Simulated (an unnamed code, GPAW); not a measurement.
CaCd2As2: GLLB-SC, run from Python

These are simulated results from GPAW 26.7.0, not measurements. The cell began as a measured structure and was relaxed with r2SCAN in plane waves (unnamed code). All runs are without spin polarisation.

Space group P-3m1 (No. 164), trigonal; a = 4.409 Å, c = 7.192 Å in the conventional setting, 24.21 Å³ an atom. Ca is surrounded by 6 As at 3.06 Å; Cd is surrounded by 4 As at 2.71–2.85 Å; As is surrounded by 4 Cd at 2.71–2.85 Å and 3 Ca at 3.06 Å.

GLLB-SC is a model potential. Its fundamental gap is the Kohn-Sham gap plus a derivative discontinuity, which the script evaluates at the band edges among the listed k points. Its total energy isn't variational and serves nothing here.

Input script:

```python
import json
from ase import Atoms
from gpaw import GPAW, PW, FermiDirac

atoms = Atoms(['Ca', 'Cd', 'Cd', 'As', 'As'],
              cell=[[4.40883399, 0.0, 0.0], [-2.20441699, 3.81816223, 0.0], [0.0, 0.0, 7.1920936]],
              scaled_positions=[[0.0, 0.0, 0.0], [0.333333333, 0.666666667, 0.633638308], [0.666666667, 0.333333333, 0.366361692], [0.333333333, 0.666666667, 0.237362324], [0.666666667, 0.333333333, 0.762637676]],
              pbc=True)
calc = GPAW(mode=PW(400), xc='GLLBSC', kpts={'size': (6, 6, 2), 'gamma': True},
            occupations=FermiDirac(0.02), maxiter=100, legacy_gpaw=True, txt='gpaw.txt')
atoms.calc = calc
res = {'energy': atoms.get_potential_energy(force_consistent=True)}
res['electrons'] = calc.get_number_of_electrons()
res['k'] = calc.get_ibz_k_points().tolist()
res['levels'] = [calc.get_eigenvalues(kpt=i).tolist() for i in range(len(res['k']))]
points = [[0.0, 0.0, 0.0], [0.5, 0.0, 0.0], [0.333333, 0.333333, 0.0], [0.0, 0.0, 0.5], [0.5, 0.0, 0.5], [0.333333, 0.333333, 0.5]]
bands = calc.fixed_density(kpts=points, symmetry='off', nbands=round(res['electrons']) // 2 + 6, convergence={'bands': -2}, txt='bands.txt')
res['points'] = [bands.get_eigenvalues(kpt=i).tolist() for i in range(len(points))]
homo, lumo = bands.get_homo_lumo()
potential = calc.hamiltonian.xc.response.calculate_discontinuity_potential(homo, lumo)
res['discontinuity'] = bands.hamiltonian.xc.response.calculate_discontinuity(potential)
json.dump(res, open('results.json', 'w'))
print('free energy (eV):', round(res['energy'], 5))
```

Command: `python run.py`.

The log gpaw.txt, trimmed of paths, versions and times, then the last line on the terminal. An iter line gives the energy in eV and the logarithms of the changes of orbitals (plane waves alone) and density (c: converged):

```
___ ___ ___ _ _ _
 |   |   |_  | | | |

 | | | | | . | | | |

 |__ |  _|___|_____|  26.7.0
 |___|_|

Input parameters:
  kpts: {gamma: True,
         size: (6, 6, 2)}
  maxiter: 100
  mode: {ecut: 400.0,
         name: pw}
  occupations: {fixmagmom: False,
                name: fermi-dirac,
                width: 0.02}
  xc: GLLBSC

System changes: positions, numbers, cell, pbc, initial_charges, initial_magmoms

Initialize ...

species:
  Ca:
    name:    Calcium
    Z:       20.0
    valence: 10
    core:    10
    charge:  0.0  # [|e|]
    compensation charges:
      type: gauss
      rc: 0.37  # [Å]
      lmax: 2
    cutoffs:
      filter: 2.10  # [Å]
      core: 1.17  # [Å]
    projectors
    | kind |    occ | energy [eV] | rcut [Å] |

    |------|--------|-------------|----------|

    |   3s |  2.000 |     -47.199 |    1.175 |

    |   4s |  2.000 |      -5.401 |    1.175 |

    |   3p |  6.000 |     -27.958 |    1.154 |

    |    p |        |      -0.747 |    1.154 |

    |    d |        |       0.000 |    0.937 |

    Using partial waves for Ca as LCAO basis

  Cd:
    name:    Cadmium
    Z:       48.0
    valence: 12
    core:    36
    charge:  0.0  # [|e|]
    compensation charges:
      type: gauss
      rc: 0.38  # [Å]
      lmax: 2
    cutoffs:
      filter: 2.12  # [Å]
      core: 2.62  # [Å]
    projectors
    | kind |    occ | energy [eV] | rcut [Å] |

    |------|--------|-------------|----------|

    |   5s |  2.000 |      -8.047 |    1.191 |

    |   5p |  0.000 |      -3.235 |    1.228 |

    |   4d | 10.000 |     -14.478 |    1.164 |

    |    s |        |      19.165 |    1.191 |

    |    p |        |      23.976 |    1.228 |

    |    d |        |      12.733 |    1.164 |

    Using partial waves for Cd as LCAO basis

  As:
    name:    Arsenic
    Z:       33.0
    valence: 5
    core:    28
    charge:  0.0  # [|e|]
    compensation charges:
      type: gauss
      rc: 0.33  # [Å]
      lmax: 2
    cutoffs:
      filter: 1.87  # [Å]
      core: 2.96  # [Å]
    projectors
    | kind |    occ | energy [eV] | rcut [Å] |

    |------|--------|-------------|----------|

    |   4s |  2.000 |     -16.478 |    1.058 |

    |   4p |  3.000 |      -7.456 |    1.058 |

    |    s |        |      10.734 |    1.058 |

    |    p |        |      19.755 |    1.058 |

    |    d |        |       0.000 |    1.058 |

    Using partial waves for As as LCAO basis

Reference energy: -445608.714061  # eV

Spin-paired calculation

Convergence criteria:
 Maximum [total energy] change in last 3 cyles: 0.0005 eV / valence electron
 Maximum integral of absolute [dens]ity change: 0.0001 electrons / valence electron
 Maximum integral of absolute [eigenst]ate change: 4e-08 eV^2 / valence electron
 Maximum number of scf [iter]ations: 100
 (Square brackets indicate name in SCF output, whereas a 'c' in
 the SCF output indicates the quantity has converged.)

Symmetries present (total): 2

  ( 1  0  0)  (-1  0  0)
  ( 0  1  0)  ( 0 -1  0)
  ( 0  0  1)  ( 0  0 -1)

72 k-points: 6 x 6 x 2 Monkhorst-Pack grid + [1/12,1/12,1/4]
40 k-points in the irreducible part of the Brillouin zone
       k-points in crystal coordinates                weights
   0:     0.00000000    0.00000000    0.00000000          1/72
   1:     0.00000000    0.00000000    0.50000000          1/72
   2:     0.00000000    0.16666667    0.00000000          2/72
   3:     0.00000000    0.16666667    0.50000000          2/72
   4:     0.00000000    0.33333333    0.00000000          2/72
   5:     0.00000000    0.33333333    0.50000000          2/72
   6:     0.00000000    0.50000000    0.00000000          1/72
   7:     0.00000000    0.50000000    0.50000000          1/72
   8:     0.16666667   -0.33333333    0.00000000          2/72
   9:     0.16666667   -0.33333333    0.50000000          2/72
          ...
  39:     0.50000000    0.50000000    0.50000000          1/72

Wave functions: Plane wave expansion
  Cutoff energy: 400.000 eV
  Number of coefficients (min, max): 2188, 2208
  Pulay-stress correction: 0.000000 eV/Ang^3 (de/decut=0.000000)
  Using FFTW library
  ScaLapack parameters: grid=1x1, blocksize=None
  Wavefunction extrapolation:
    Improved wavefunction reuse through dual PAW basis

Occupation numbers: Fermi-Dirac:
  width: 0.0200  # eV

Eigensolver
   Davidson(niter=2)

Densities:
  Coarse grid: 21*21*35 grid
  Fine grid: 42*42*70 grid
  Total Charge: 0.000000

Density mixing:
  Method: separate
  Backend: msr1
  Linear mixing parameter: 0.05
  old densities: 10
  Width of damping distribution: 1.1
  Damping of long wavelength oscillations: 20

Hamiltonian:
  XC and Coulomb potentials evaluated on a 42*42*70 grid
  Using the GLLBSC Exchange-Correlation functional
  External potential:
    NoExternalPotential

XC parameters: GLLBSC functional being used consists of
  -----------------------------------------------------------------------
  | Weight | Module     | Description                                   |

  -----------------------------------------------------------------------
  |  1.000 | SCREENING  | GGA_X_PBE_SOL with 2 nearest neighbor stencil |

  |  1.000 | RESPONSE   | eps=0.0500 eV                                 |

  |  1.000 | XC         | GGA_C_PBE_SOL with 2 nearest neighbor stencil |

  -----------------------------------------------------------------------

Total number of cores used: 1

Number of atoms: 5
Number of atomic orbitals: 31
Number of bands in calculation: 31
Number of valence electrons: 44
Bands to converge: occupied

... initialized

Initializing position-dependent things.

Density initialized from atomic densities
Creating initial wave functions:
  31 bands from LCAO basis set
Positions:
   0 Ca     0.000000    0.000000    0.000000    ( 0.0000,  0.0000,  0.0000)
   1 Cd     0.000000    2.545441    4.557186    ( 0.0000,  0.0000,  0.0000)
   2 Cd     2.204417    1.272721    2.634908    ( 0.0000,  0.0000,  0.0000)
   3 As     0.000000    2.545441    1.707132    ( 0.0000,  0.0000,  0.0000)
   4 As     2.204417    1.272721    5.484962    ( 0.0000,  0.0000,  0.0000)

Unit cell:
           periodic     x           y           z      points  spacing
  1. axis:    yes    4.408834    0.000000    0.000000    21     0.1818
  2. axis:    yes   -2.204417    3.818162    0.000000    21     0.1818
  3. axis:    yes    0.000000    0.000000    7.192094    35     0.2055

  Lengths:   4.408834   4.408834   7.192094
  Angles:   90.000000  90.000000 120.000000

Effective grid spacing dv^(1/3) = 0.1987

iter:   1   -18.902635
iter:   2   -19.146411   -0.70  -1.18
iter:   3   -17.445958   -1.17  -1.10
iter:   4   -17.388290   -1.84  -1.25
iter:   5   -17.570295   -1.62  -1.25
iter:   6   -17.563549   -3.15  -1.94
iter:   7   -17.395762   -3.25  -2.25
iter:   8   -17.416327   -3.70  -2.17
iter:   9   -17.523958   -3.34  -2.03
iter:  10   -17.556034   -4.09  -2.72
iter:  11   -17.564474   -4.71  -3.30
iter:  12   -17.544857c  -5.06  -3.22
iter:  13   -17.543839c  -6.55  -4.20c
iter:  14   -17.544325c  -7.03  -4.18c
iter:  15   -17.543903c  -7.80c -4.21c

Converged after 15 iterations.

Energy contributions relative to reference atoms: (reference = -445608.714061)

Kinetic:       +134.419567
Potential:     -119.701315
External:        +0.000000
XC:             -32.357728
Entropy (-ST):   -0.000000
Local:           +0.095574
SIC:             +0.000000
--------------------------
Free energy:    -17.543903
Extrapolated:   -17.543903

GLLBSC response reference energy: 5.30567 eV (from HOMO)

Showing only first 2 kpts
 Kpt  Band  Eigenvalues  Occupancy
  0    20      5.30585    2.00000
  0    21      5.30585    2.00000
  0    22      5.90554    0.00000
  0    23      6.24131    0.00000

  1    20      4.75315    2.00000
  1    21      4.75315    2.00000
  1    22      6.16208    0.00000
  1    23      7.11407    0.00000

Fermi level: 5.61259

Gap: 0.600 eV
Transition (v -> c):
  (s=0, k=0, n=21, [0.00, 0.00, 0.00]) -> (s=0, k=0, n=22, [0.00, 0.00, 0.00])
No difference between direct/indirect transitions

free energy (eV): -17.5439
```

The gap in the log is over the mesh alone; results.json adds the listed points. GLLB-SC gives a gap of 0.85 eV (0.600 eV Kohn-Sham over the listed points plus 0.254 eV discontinuity). On the same cell, plane-wave PBE (unnamed code, 6×6×4 k points and the special points) gives a gap of 0.27 eV and r2SCAN a gap of 0.77 eV; on shared hosts these took about 9.7 and 21 core-seconds on the 5-atom cell. Semilocal gaps usually lie below measured ones.

Spin-orbit coupling is left out.
